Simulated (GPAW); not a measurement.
# CoO (I4/mmm) in GPAW: a series of runs

Runs on CoO. Level: PBE. Tasks: relaxation of cell and atoms.

Program: GPAW 26.7.0. These are calculated values, not measurements. Logs are shortened: lines on timing, memory, paths and dates and some standing lists are left out, and cuts for length are marked. The log counts tension as positive stress, the text compression.

### 1 The structure

It takes space group I4/mmm (No. 139, tetragonal). The conventional cell has a = 3.016 Å, b = 3.016 Å, c = 4.215 Å, α = 90.00°, β = 90.00°, γ = 90.00°. Co (site symmetry 4/mmm) has 6 O at 2.11 to 2.13 Å as nearest neighbours. Around O (site symmetry 4/mmm) lie 6 Co at 2.11 to 2.13 Å.

### 2 Relaxation of cell and atoms, PBE, collinear spin, ferromagnetic start, target pressure 5 GPa, at which the enthalpy is minimised

run.py

```python
from ase import Atoms
from ase.filters import FrechetCellFilter
from ase.io import write
from ase.optimize import BFGS
from ase.units import GPa
from gpaw import GPAW, PW

atoms = Atoms(['Co', 'O'],
              cell=[[-1.50800044, 1.50800044, 2.10725036],
                    [1.50800044, -1.50800044, 2.10725036],
                    [1.50800044, 1.50800044, -2.10725036]],
              scaled_positions=[[0.0, 0.0, 0.0],
                                [0.5, 0.5, 0.0]],
              pbc=True)
atoms.set_initial_magnetic_moments([2.0, 0.0])

calc = GPAW(mode=PW(800),
            xc='PBE',
            kpts={'size': (9, 9, 9), 'gamma': True},
            occupations={'name': 'fermi-dirac', 'width': 0.05},
            nbands=17,
            convergence={'density': 1e-05, 'forces': 0.0001},
            maxiter=150,
            txt='gpaw.txt')
atoms.calc = calc
opt = BFGS(FrechetCellFilter(atoms, scalar_pressure=5 * GPa), trajectory='relax.traj', logfile='-')
done = opt.run(fmax=0.02, steps=60)
calc.write('gs.gpw')
write('result.traj', atoms)
print('Converged:', done)
print('Cell:', atoms.cell.cellpar().round(4))
print('Volume:', round(atoms.get_volume(), 4))
print(atoms.get_scaled_positions().round(5))
```

Potentials or basis: GPAW PAW data sets (gpaw-data 1.2.1), pw.

Run with:

```
$ OMP_NUM_THREADS=1 python run.py
```

gpaw.txt:

```text
__  _  _
 | _ |_)|_||  |
 |__||  | ||/\| - 26.7.0

Input parameters:
  mode=PW(ecut=800.0),
  convergence={'density': 1e-05, 'forces': 0.0001},
  kpts=MonkhorstPack(size=(9, 9, 9), gamma=True),
  maxiter=150,
  nbands=17,
  occupations=Occupations(name='fermi-dirac', width=0.05),
  xc=XC(name='PBE')

Diagonalizing LCAO Hamiltonian
Converting LCAO to pw mode

       O

       Co

Atoms  # Å, Bohr magnetons
|   | symbol |        x |        y |        z |    initial magnetic moments |
|---|--------|----------|----------|----------|-----------------------------|
| 0 |     Co | 0.000000 | 0.000000 | 0.000000 | ( 0.0000,  0.0000,  2.0000) |
| 1 |      O | 0.000000 | 0.000000 | 2.107250 | ( 0.0000,  0.0000,  0.0000) |

Unit cell  # Å
| periodic |         x |         y |         z |  lengths |     angles |
|----------|-----------|-----------|-----------|----------|------------|
|      yes | -1.508000 |  1.508000 |  2.107250 | 2.998105 | 119.604700 |
|      yes |  1.508000 | -1.508000 |  2.107250 | 2.998105 | 119.604700 |
|      yes |  1.508000 |  1.508000 | -2.107250 | 2.998105 |  90.686055 |

Number of symmetries: 16
Symmetry operations  # r_c * U_cc + t_c -> r_c
|    | kind |            matrix            |
|----|------|------------------------------|
|  0 |  σ   |  1, 1, 1,  0, 0,-1,  0,-1, 0 |
|  1 |  C4  |  1, 1, 1,  0, 0,-1, -1, 0, 0 |
|  2 |  E   |  1, 0, 0,  0, 1, 0,  0, 0, 1 |
|  3 |  σ   |  1, 0, 0,  0, 1, 0, -1,-1,-1 |
|  4 |  σ   |  0, 1, 0,  1, 0, 0,  0, 0, 1 |
|  5 |  C2  |  0, 1, 0,  1, 0, 0, -1,-1,-1 |
|  6 |  C2  |  0, 0, 1, -1,-1,-1,  1, 0, 0 |
|  7 |  S4  |  0, 0, 1, -1,-1,-1,  0, 1, 0 |
|  8 |  C4  |  0, 0,-1,  1, 1, 1,  0,-1, 0 |
|  9 |  σ   |  0, 0,-1,  1, 1, 1, -1, 0, 0 |
| 10 |  σ   |  0,-1, 0, -1, 0, 0,  1, 1, 1 |
| 11 |  C2  |  0,-1, 0, -1, 0, 0,  0, 0,-1 |
| 12 |  C2  | -1, 0, 0,  0,-1, 0,  1, 1, 1 |
| 13 |  i   | -1, 0, 0,  0,-1, 0,  0, 0,-1 |
| 14 |  S4  | -1,-1,-1,  0, 0, 1,  1, 0, 0 |
| 15 |  C2  | -1,-1,-1,  0, 0, 1,  0, 1, 0 |
[... 210 lines left out ...]
Forces  # eV/Ang
|       x |       y |        z |
|---------|---------|----------|
| 0.00000 | 0.00000 |  0.00000 |  # Co   0
| 0.00000 | 0.00000 | -0.00000 |  # O    1

Interpolating wave functions to new cell

       O

       Co

Atoms  # Å, Bohr magnetons
|   | symbol |        x |        y |        z |    initial magnetic moments |
|---|--------|----------|----------|----------|-----------------------------|
| 0 |     Co | 0.000000 | 0.000000 | 0.000000 | ( 0.0000,  0.0000,  2.4975) |
| 1 |      O | 0.000000 | 0.000000 | 2.103122 | ( 0.0000,  0.0000,  0.2250) |

Unit cell  # Å
| periodic |         x |         y |         z |  lengths |     angles |
|----------|-----------|-----------|-----------|----------|------------|
|      yes | -1.504921 |  1.504921 |  2.103122 | 2.992105 | 119.607446 |
|      yes |  1.504921 | -1.504921 |  2.103122 | 2.992105 | 119.607446 |
|      yes |  1.504921 |  1.504921 | -2.103122 | 2.992105 |  90.681279 |

Number of symmetries: 16
Symmetry operations  # r_c * U_cc + t_c -> r_c
|    | kind |            matrix            |
|----|------|------------------------------|
|  0 |  σ   |  1, 1, 1,  0, 0,-1,  0,-1, 0 |
|  1 |  C4  |  1, 1, 1,  0, 0,-1, -1, 0, 0 |
|  2 |  E   |  1, 0, 0,  0, 1, 0,  0, 0, 1 |
|  3 |  σ   |  1, 0, 0,  0, 1, 0, -1,-1,-1 |
|  4 |  σ   |  0, 1, 0,  1, 0, 0,  0, 0, 1 |
|  5 |  C2  |  0, 1, 0,  1, 0, 0, -1,-1,-1 |
|  6 |  C2  |  0, 0, 1, -1,-1,-1,  1, 0, 0 |
|  7 |  S4  |  0, 0, 1, -1,-1,-1,  0, 1, 0 |
|  8 |  C4  |  0, 0,-1,  1, 1, 1,  0,-1, 0 |
|  9 |  σ   |  0, 0,-1,  1, 1, 1, -1, 0, 0 |
| 10 |  σ   |  0,-1, 0, -1, 0, 0,  1, 1, 1 |
| 11 |  C2  |  0,-1, 0, -1, 0, 0,  0, 0,-1 |
| 12 |  C2  | -1, 0, 0,  0,-1, 0,  1, 1, 1 |
| 13 |  i   | -1, 0, 0,  0,-1, 0,  0, 0,-1 |
| 14 |  S4  | -1,-1,-1,  0, 0, 1,  1, 0, 0 |
| 15 |  C2  | -1,-1,-1,  0, 0, 1,  0, 1, 0 |
[... 207 lines left out ...]
Forces  # eV/Ang
|        x |        y |        z |
|----------|----------|----------|
|  0.00000 |  0.00000 |  0.00000 |  # Co   0
| -0.00000 | -0.00000 | -0.00000 |  # O    1

Interpolating wave functions to new cell

       O

       Co

Atoms  # Å, Bohr magnetons
|   | symbol |         x |         y |         z |    initial magnetic moments |
|---|--------|-----------|-----------|-----------|-----------------------------|
| 0 |     Co |  0.000000 |  0.000000 | -0.000000 | ( 0.0000,  0.0000,  2.4838) |
| 1 |      O | -0.000000 | -0.000000 |  2.088566 | ( 0.0000,  0.0000,  0.2216) |

Unit cell  # Å
| periodic |         x |         y |         z |  lengths |     angles |
|----------|-----------|-----------|-----------|----------|------------|
|      yes | -1.493753 |  1.493753 |  2.088566 | 2.970640 | 119.624015 |
|      yes |  1.493753 | -1.493753 |  2.088566 | 2.970640 | 119.624015 |
|      yes |  1.493753 |  1.493753 | -2.088566 | 2.970640 |  90.652468 |

Number of symmetries: 16
Symmetry operations  # r_c * U_cc + t_c -> r_c
|    | kind |            matrix            |
|----|------|------------------------------|
|  0 |  σ   |  1, 1, 1,  0, 0,-1,  0,-1, 0 |
|  1 |  C4  |  1, 1, 1,  0, 0,-1, -1, 0, 0 |
|  2 |  E   |  1, 0, 0,  0, 1, 0,  0, 0, 1 |
|  3 |  σ   |  1, 0, 0,  0, 1, 0, -1,-1,-1 |
|  4 |  σ   |  0, 1, 0,  1, 0, 0,  0, 0, 1 |
|  5 |  C2  |  0, 1, 0,  1, 0, 0, -1,-1,-1 |
|  6 |  C2  |  0, 0, 1, -1,-1,-1,  1, 0, 0 |
|  7 |  S4  |  0, 0, 1, -1,-1,-1,  0, 1, 0 |
|  8 |  C4  |  0, 0,-1,  1, 1, 1,  0,-1, 0 |
|  9 |  σ   |  0, 0,-1,  1, 1, 1, -1, 0, 0 |
| 10 |  σ   |  0,-1, 0, -1, 0, 0,  1, 1, 1 |
| 11 |  C2  |  0,-1, 0, -1, 0, 0,  0, 0,-1 |
| 12 |  C2  | -1, 0, 0,  0,-1, 0,  1, 1, 1 |
| 13 |  i   | -1, 0, 0,  0,-1, 0,  0, 0,-1 |
| 14 |  S4  | -1,-1,-1,  0, 0, 1,  1, 0, 0 |
| 15 |  C2  | -1,-1,-1,  0, 0, 1,  0, 1, 0 |
[... 207 lines left out ...]
Forces  # eV/Ang
|       x |       y |        z |
|---------|---------|----------|
| 0.00000 | 0.00000 | -0.00000 |  # Co   0
| 0.00000 | 0.00000 |  0.00000 |  # O    1

Interpolating wave functions to new cell

       O

       Co

Atoms  # Å, Bohr magnetons
|   | symbol |         x |         y |         z |    initial magnetic moments |
|---|--------|-----------|-----------|-----------|-----------------------------|
| 0 |     Co |  0.000000 |  0.000000 | -0.000000 | ( 0.0000,  0.0000,  2.4350) |
| 1 |      O | -0.000000 | -0.000000 |  2.089415 | ( 0.0000,  0.0000,  0.2106) |

Unit cell  # Å
| periodic |         x |         y |         z |  lengths |     angles |
|----------|-----------|-----------|-----------|----------|------------|
|      yes | -1.494005 |  1.494005 |  2.089415 | 2.971491 | 119.631846 |
|      yes |  1.494005 | -1.494005 |  2.089415 | 2.971491 | 119.631846 |
|      yes |  1.494005 |  1.494005 | -2.089415 | 2.971491 |  90.638853 |

Number of symmetries: 16
Symmetry operations  # r_c * U_cc + t_c -> r_c
|    | kind |            matrix            |
|----|------|------------------------------|
|  0 |  σ   |  1, 1, 1,  0, 0,-1,  0,-1, 0 |
|  1 |  C4  |  1, 1, 1,  0, 0,-1, -1, 0, 0 |
|  2 |  E   |  1, 0, 0,  0, 1, 0,  0, 0, 1 |
|  3 |  σ   |  1, 0, 0,  0, 1, 0, -1,-1,-1 |
|  4 |  σ   |  0, 1, 0,  1, 0, 0,  0, 0, 1 |
|  5 |  C2  |  0, 1, 0,  1, 0, 0, -1,-1,-1 |
|  6 |  C2  |  0, 0, 1, -1,-1,-1,  1, 0, 0 |
|  7 |  S4  |  0, 0, 1, -1,-1,-1,  0, 1, 0 |
|  8 |  C4  |  0, 0,-1,  1, 1, 1,  0,-1, 0 |
|  9 |  σ   |  0, 0,-1,  1, 1, 1, -1, 0, 0 |
| 10 |  σ   |  0,-1, 0, -1, 0, 0,  1, 1, 1 |
| 11 |  C2  |  0,-1, 0, -1, 0, 0,  0, 0,-1 |
| 12 |  C2  | -1, 0, 0,  0,-1, 0,  1, 1, 1 |
| 13 |  i   | -1, 0, 0,  0,-1, 0,  0, 0,-1 |
| 14 |  S4  | -1,-1,-1,  0, 0, 1,  1, 0, 0 |
| 15 |  C2  | -1,-1,-1,  0, 0, 1,  0, 1, 0 |
[... 205 lines left out ...]
Forces  # eV/Ang
|       x |       y |        z |
|---------|---------|----------|
| 0.00000 | 0.00000 | -0.00000 |  # Co   0
| 0.00000 | 0.00000 | -0.00000 |  # O    1

Interpolating wave functions to new cell

       O

       Co

Atoms  # Å, Bohr magnetons
|   | symbol |         x |        y |         z |    initial magnetic moments |
|---|--------|-----------|----------|-----------|-----------------------------|
| 0 |     Co |  0.000000 | 0.000000 | -0.000000 | ( 0.0000,  0.0000,  2.4364) |
| 1 |      O | -0.000000 | 0.000000 |  2.090774 | ( 0.0000,  0.0000,  0.2109) |

Unit cell  # Å
| periodic |         x |         y |         z |  lengths |     angles |
|----------|-----------|-----------|-----------|----------|------------|
|      yes | -1.493955 |  1.493955 |  2.090774 | 2.972396 | 119.654387 |
|      yes |  1.493955 | -1.493955 |  2.090774 | 2.972396 | 119.654387 |
|      yes |  1.493955 |  1.493955 | -2.090774 | 2.972396 |  90.599668 |

Number of symmetries: 16
Symmetry operations  # r_c * U_cc + t_c -> r_c
|    | kind |            matrix            |
|----|------|------------------------------|
|  0 |  σ   |  1, 1, 1,  0, 0,-1,  0,-1, 0 |
|  1 |  C4  |  1, 1, 1,  0, 0,-1, -1, 0, 0 |
|  2 |  E   |  1, 0, 0,  0, 1, 0,  0, 0, 1 |
|  3 |  σ   |  1, 0, 0,  0, 1, 0, -1,-1,-1 |
|  4 |  σ   |  0, 1, 0,  1, 0, 0,  0, 0, 1 |
|  5 |  C2  |  0, 1, 0,  1, 0, 0, -1,-1,-1 |
|  6 |  C2  |  0, 0, 1, -1,-1,-1,  1, 0, 0 |
|  7 |  S4  |  0, 0, 1, -1,-1,-1,  0, 1, 0 |
|  8 |  C4  |  0, 0,-1,  1, 1, 1,  0,-1, 0 |
|  9 |  σ   |  0, 0,-1,  1, 1, 1, -1, 0, 0 |
| 10 |  σ   |  0,-1, 0, -1, 0, 0,  1, 1, 1 |
| 11 |  C2  |  0,-1, 0, -1, 0, 0,  0, 0,-1 |
| 12 |  C2  | -1, 0, 0,  0,-1, 0,  1, 1, 1 |
| 13 |  i   | -1, 0, 0,  0,-1, 0,  0, 0,-1 |
| 14 |  S4  | -1,-1,-1,  0, 0, 1,  1, 0, 0 |
| 15 |  C2  | -1,-1,-1,  0, 0, 1,  0, 1, 0 |
[... 196 lines left out ...]
No gap
No difference between direct/indirect transitions

Stress tensor  # eV/Ang^3
|         x |         y |         z |
|-----------|-----------|-----------|
| -0.029330 |  0.000000 | -0.000000 |
|  0.000000 | -0.029330 | -0.000000 |
| -0.000000 | -0.000000 | -0.032789 |

Forces  # eV/Ang
|        x |       y |       z |
|----------|---------|---------|
|  0.00000 | 0.00000 | 0.00000 |  # Co   0
| -0.00000 | 0.00000 | 0.00000 |  # O    1

# Writing to gs.gpw (mode='')
```

Wall time 5.8 min (1 thread of Intel Xeon Platinum 8259CL at 2.50GHz (Skylake/Cascade Lake), shared host); peak memory 0.36 GiB.

Results:

```yaml
Free_energy: -14.4733 eV
Relaxed_volume: 9.33 Å³/atom
Relaxed_cell: a = 2.972 Å, b = 2.972 Å, c = 2.972 Å, α = 119.65°, β = 119.65°, γ = 90.60°
Space_group_after_relaxing_to_0.05_Å: I4/mmm (No. 139)
Energy_change_on_relaxing_the_enthalpy_is_what_falls: +4.3 meV/atom
Ionic_steps: 5
Pressure_after_relaxing: 4.9 GPa
Band_gap_on_the_k_mesh: none (metal or under the smearing width)
Net_moment: 2.80 μB per cell
Site_moments: Co +2.44; O +0.21 μB
```

The path:
```
step  energy change (eV)  largest force (eV/Å)  pressure (GPa)  volume (Å³)
   1              0.0000                0.0000            0.28        19.17
   2              0.0008                0.0000            1.28        19.05
   3              0.0095                0.0000            5.15        18.64
   4              0.0090                0.0000            5.00        18.65
   5              0.0087                0.0000            4.88        18.67
```

Final structure:
```
CELL_PARAMETERS angstrom
-1.49396 1.49396 2.09077
1.49396 -1.49396 2.09077
1.49396 1.49396 -2.09077
ATOMIC_POSITIONS crystal
Co 0.00000 0.00000 0.00000
O 0.50000 0.50000 0.00000
```

Levels at points of the mesh, in eV from the Fermi level:
Spin up:
```csv
k point,band 6,band 7,band 8,band 9,band 10,band 11,band 12,band 13
"(0.00, 0.00, 0.00)",-3.26,-3.13,-3.13,-3.03,1.03,16.88,18.22,18.22
```
Spin down:
```
           k point  band 3  band 4  band 5  band 6  band 7  band 8  band 9  band 10
(0.00, 0.00, 0.00)   -2.88   -2.88   -1.21   -1.21   -1.17   -0.01    0.02     1.55
```

Caveat: each step starts from the last one's moments, so a moment once lost doesn't come back; the real-space grid changes only in steps as the cell moves; a cell with one magnetic atom can't hold antiferromagnetic order, which such compounds often take; semilocal functionals often make such compounds metallic where correlation or magnetic order opens a gap, which also shifts bond lengths.

### 3 Relaxation of cell and atoms, PBE, collinear spin, ferromagnetic start, target pressure 10 GPa, at which the enthalpy is minimised

run.py

```python
from ase.filters import FrechetCellFilter
from ase.io import read, write
from ase.optimize import BFGS
from ase.units import GPa
from gpaw import GPAW, PW

atoms = read('CoO.xyz')
atoms.set_initial_magnetic_moments([2.0, 0.0])

calc = GPAW(mode=PW(800),
            xc='PBE',
            kpts={'size': (9, 9, 9), 'gamma': True},
            occupations={'name': 'fermi-dirac', 'width': 0.05},
            nbands=17,
            convergence={'density': 1e-05, 'forces': 0.0001},
            maxiter=150,
            txt='gpaw.txt')
atoms.calc = calc
opt = BFGS(FrechetCellFilter(atoms, scalar_pressure=10 * GPa), trajectory='relax.traj', logfile='-')
done = opt.run(fmax=0.02, steps=60)
calc.write('gs.gpw')
write('result.traj', atoms)
print('Converged:', done)
print('Cell:', atoms.cell.cellpar().round(4))
print('Volume:', round(atoms.get_volume(), 4))
print(atoms.get_scaled_positions().round(5))
```

CoO.xyz

```xyz
2
Lattice="-1.5080004400 1.5080004400 2.1072503600 1.5080004400 -1.5080004400 2.1072503600 1.5080004400 1.5080004400 -2.1072503600" Properties=species:S:1:pos:R:3 pbc="T T T"
Co     0.0000000000      0.0000000000      0.0000000000
O      0.0000000000      0.0000000000      2.1072503600
```

Potentials or basis: GPAW PAW data sets (gpaw-data 1.2.1), pw.

Run with:

```
$ OMP_NUM_THREADS=1 python run.py
```

Wall time 7 min (1 thread of Intel Xeon Platinum 8259CL at 2.50GHz (Skylake/Cascade Lake), shared host); peak memory 0.34 GiB.

The run converged. Its results:

| Quantity | Value |
| --- | --- |
| Free energy | -14.4507 eV |
| Relaxed volume | 9.10 Å³/atom |
| Relaxed cell | a = 2.953 Å, b = 2.953 Å, c = 2.953 Å, α = 120.04°, β = 120.04°, γ = 89.94° |
| Space group after relaxing (to 0.05 Å) | Fm-3m (No. 225) |
| Energy change on relaxing (the enthalpy is what falls) | +15.2 meV/atom |
| Ionic steps | 6 |
| Pressure after relaxing | 10.1 GPa |
| Band gap on the k mesh | none (metal or under the smearing width) |
| Net moment | 2.74 μB per cell |
| Site moments | Co +2.39; O +0.20 μB |

Step by step:
```tsv
step	energy change (eV)	largest force (eV/Å)	pressure (GPa)	volume (Å³)
1	0.0000	0.0000	0.28	19.17
2	0.0024	0.0000	2.37	18.93
3	0.0349	0.0000	10.86	18.13
4	0.0299	0.0000	9.94	18.21
5	0.0299	0.0000	9.93	18.21
6	0.0304	0.0000	10.07	18.19
```

Final structure:
```
Co O
1.0
    -1.47550    1.47550    2.08904
     1.47550   -1.47550    2.08904
     1.47550    1.47550   -2.08904
Co O
1 1
Direct
  0.00000 0.00000 0.00000
  0.50000 0.50000 0.00000
```

Levels at points of the mesh, in eV from the Fermi level:
Spin up:
| k point | band 5 | band 6 | band 7 | band 8 | band 9 | band 10 | band 11 | band 12 | band 13 |
| --- | --- | --- | --- | --- | --- | --- | --- | --- | --- |
| (0.00, 0.00, 0.00) | -3.26 | -3.25 | -3.13 | -3.11 | -3.11 | 1.18 | 16.96 | 18.44 | 18.45 |
Spin down:
| k point | band 4 | band 5 | band 6 | band 7 | band 8 | band 9 |
| --- | --- | --- | --- | --- | --- | --- |
| (0.00, 0.00, 0.00) | -3.03 | -1.26 | -1.26 | -1.26 | -0.04 | -0.04 |

Caveat: each step starts from the last one's moments, so a moment once lost doesn't come back; the real-space grid changes only in steps as the cell moves; a cell with one magnetic atom can't hold antiferromagnetic order, which such compounds often take; semilocal functionals often make such compounds metallic where correlation or magnetic order opens a gap, which also shifts bond lengths.
